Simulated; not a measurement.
Crystal: MoP2.

```
Mo P
1.0
     1.58170   -5.59848    0.00000
     1.58170    5.59848    0.00000
     0.00000    0.00000    4.89453
Mo P
2 4
Cartesian
  1.5817 4.5513 4.8900
  1.5817 -4.5513 2.4427
  1.5817 -2.2433 3.4052
  1.5817 2.2433 0.9579
  1.5817 0.7739 4.3083
  1.5817 -0.7739 1.8610
```

The cell is a database's computed one.

The cell isn't the ideal one: strained by -2 %.

* Program: an electronic-structure code
* Task: relaxation of the atoms
* Functional: PBE
* Potentials or basis: built-in PAW
* Cutoff: 420 eV (not typed: the program's choice for these potentials)
* k mesh: 7 × 7 × 5
* Occupations: fermi-dirac, width 0.05 eV
* Spin: no spin polarisation

At the start: volume 14.45 Å³/atom.

Question: Where does the relaxation end?

Answer: Over 5 steps the energy falls by 4.0 meV/atom; space group Cmc2_1 (No. 36, to 0.05 Å).

The path:
```tsv
step	energy change (eV)	largest force (eV/Å)
1	0.0000	0.5935
2	-0.0122	0.2658
3	-0.0235	0.0631
4	-0.0238	0.0076
5	-0.0238	0.0076
```

Final structure:
```yaml
crystal:
  lattice:
    - [1.58170, -5.59848, 0.00000]
    - [1.58170, 5.59848, 0.00000]
    - [0.00000, 0.00000, 4.89453]
  atoms:
    - { symbol: Mo, position: [0.09299, 0.90701, 0.99667] }
    - { symbol: Mo, position: [0.90701, 0.09299, 0.49667] }
    - { symbol: P, position: [0.70374, 0.29626, 0.69752] }
    - { symbol: P, position: [0.29626, 0.70374, 0.19752] }
    - { symbol: P, position: [0.43001, 0.56999, 0.88081] }
    - { symbol: P, position: [0.56999, 0.43001, 0.38081] }
```

Caveat: the thresholds are loose for stress.

Run time: the PBE relaxation behind this (6 atoms in its input) took 25 s on 2 threads of Arm Neoverse V2, with a peak memory of 0.41 GiB. Command: `dft run input.yaml --threads 2 --pin off --max-ram 5632MiB --backend cpu --events-out ev --progress --plain --runs-dir out`. The host was shared, so the time is rough. The program was a development build.
